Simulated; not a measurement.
Molecular dynamics on a 2×2×1 supercell (12 atoms) of PtTe₂ (P-3m1), relaxed with r2SCAN+rVV10. Forces come from PBE: Langevin thermostat and barostat (NPT), 1300 K, steps of 2 fs. Spin polarisation is off, nuclei are classical, and the run is far too short for thermal averages.

```yaml
crystal:
  lattice:
    - [8.0763470296, 0.0, 0.0]
    - [-4.0381735148, 6.9943216974, 0.0]
    - [0.0, 0.0, 5.3109405973]
  atoms:
    - { symbol: Te, position: [0.1666666667, 0.3333333333, 0.2568471022] }
    - { symbol: Te, position: [0.3333333333, 0.1666666667, 0.7431528978] }
    - { symbol: Pt, position: [0.0, 0.0, 0.0] }
    - { symbol: Te, position: [0.1666666667, 0.8333333333, 0.2568471022] }
    - { symbol: Te, position: [0.3333333333, 0.6666666667, 0.7431528978] }
    - { symbol: Pt, position: [0.0, 0.5, 0.0] }
    - { symbol: Te, position: [0.6666666667, 0.3333333333, 0.2568471022] }
    - { symbol: Te, position: [0.8333333333, 0.1666666667, 0.7431528978] }
    - { symbol: Pt, position: [0.5, 0.0, 0.0] }
    - { symbol: Te, position: [0.6666666667, 0.8333333333, 0.2568471022] }
    - { symbol: Te, position: [0.8333333333, 0.6666666667, 0.7431528978] }
    - { symbol: Pt, position: [0.5, 0.5, 0.0] }
kpoints:
  mp_grid: { grid: [3, 3, 4] }
hamiltonian:
  xc: pbe
scf:
  occupations: { method: fermi_dirac, width: 0.112 }
md:
  ensemble: npt_langevin
  temperature: 1300
  timestep: 2.0
  n_steps: 40
  initial_velocities: maxwell_boltzmann
  seed: 9183
```

Command: `dft run input.yaml --threads 4 --pin off --max-ram 3686MiB --backend cpu --events-out ev --progress --plain --runs-dir out`. It ended after 7.6 min on 4 threads of Arm Neoverse V1, on a shared host; peak host memory 1.7 GiB.

| step | t (fs) | T (K) | free energy F from step 0 (meV/atom) | kinetic energy (meV/atom) | pressure (GPa) | volume (Å³/atom) | largest force (eV/Å) |
| --- | --- | --- | --- | --- | --- | --- | --- |
| 0 | 0 | 1192 | 0.0 | 154.0 | 3.74 | 25.00 | 0.18 |
| 1 | 2 | 1309 | 0.3 | 169.2 | 3.79 | 25.00 | 0.25 |
| 2 | 4 | 1259 | 1.1 | 162.7 | 3.76 | 24.99 | 0.32 |
| 3 | 6 | 1307 | 2.3 | 169.0 | 3.75 | 25.00 | 0.40 |
| 4 | 8 | 1443 | 4.0 | 186.5 | 3.74 | 25.02 | 0.54 |
| 5 | 10 | 1282 | 6.2 | 165.8 | 3.58 | 25.04 | 0.69 |
| 6 | 12 | 1218 | 8.6 | 157.4 | 3.45 | 25.07 | 0.82 |
| 7 | 14 | 1100 | 11.0 | 142.1 | 3.23 | 25.11 | 0.92 |
| 8 | 16 | 1148 | 13.5 | 148.3 | 3.05 | 25.16 | 1.00 |
| 9 | 18 | 1121 | 16.1 | 144.9 | 2.76 | 25.23 | 1.08 |
| 10 | 20 | 1066 | 18.8 | 137.7 | 2.38 | 25.32 | 1.16 |
| 11 | 22 | 1086 | 21.8 | 140.4 | 2.05 | 25.41 | 1.22 |
| 12 | 24 | 1054 | 25.3 | 136.3 | 1.73 | 25.49 | 1.28 |
| 13 | 26 | 970 | 29.0 | 125.3 | 1.41 | 25.57 | 1.35 |
| 14 | 28 | 1121 | 33.0 | 144.9 | 1.25 | 25.65 | 1.42 |
| 15 | 30 | 1129 | 37.3 | 146.0 | 1.02 | 25.73 | 1.47 |
| 16 | 32 | 1133 | 41.8 | 146.5 | 0.79 | 25.82 | 1.50 |
| 17 | 34 | 1182 | 46.6 | 152.8 | 0.63 | 25.89 | 1.52 |
| 18 | 36 | 1149 | 51.5 | 148.5 | 0.49 | 25.95 | 1.54 |
| 19 | 38 | 1083 | 56.4 | 140.0 | 0.37 | 26.00 | 1.56 |
| 20 | 40 | 1203 | 61.4 | 155.5 | 0.36 | 26.05 | 1.58 |
| 21 | 42 | 1073 | 66.4 | 138.7 | 0.22 | 26.11 | 1.66 |

The temperature starts at 1192 K, is lowest at step 13 (970 K, 26 fs) and ends at 1073 K. The job's limit cut the run after 21 of 40 steps.

Positions (Å) and forces (eV/Å) at step 21:
```
cell (Å): 8.194 0.000 0.000; -4.097 7.096 0.000; 0.000 0.000 5.388
Te   0.049   2.279   1.307    -0.468   0.081  -0.202
Te   2.146   1.217   4.130    -0.838  -0.989  -1.036
Pt  -0.026  -0.067  -0.082    -0.076   0.217   0.146
Te  -2.013   5.978   1.479     0.064  -0.375  -0.641
Te  -0.142   4.802   3.686     0.397   0.115   1.277
Pt  -1.990   3.628   0.048     0.101  -0.303  -0.481
Te   4.190   2.357   1.349     0.170  -0.054   0.385
Te   6.063   1.393   3.814     0.298  -0.678   0.875
Pt   4.124   0.052  -0.030     0.191  -0.480  -0.268
Te   1.927   5.793   1.277     0.716   0.313  -0.295
Te   4.176   4.640   4.045    -0.585   0.592   0.062
Pt   2.067   3.408  -0.018     0.031   1.561   0.177
```
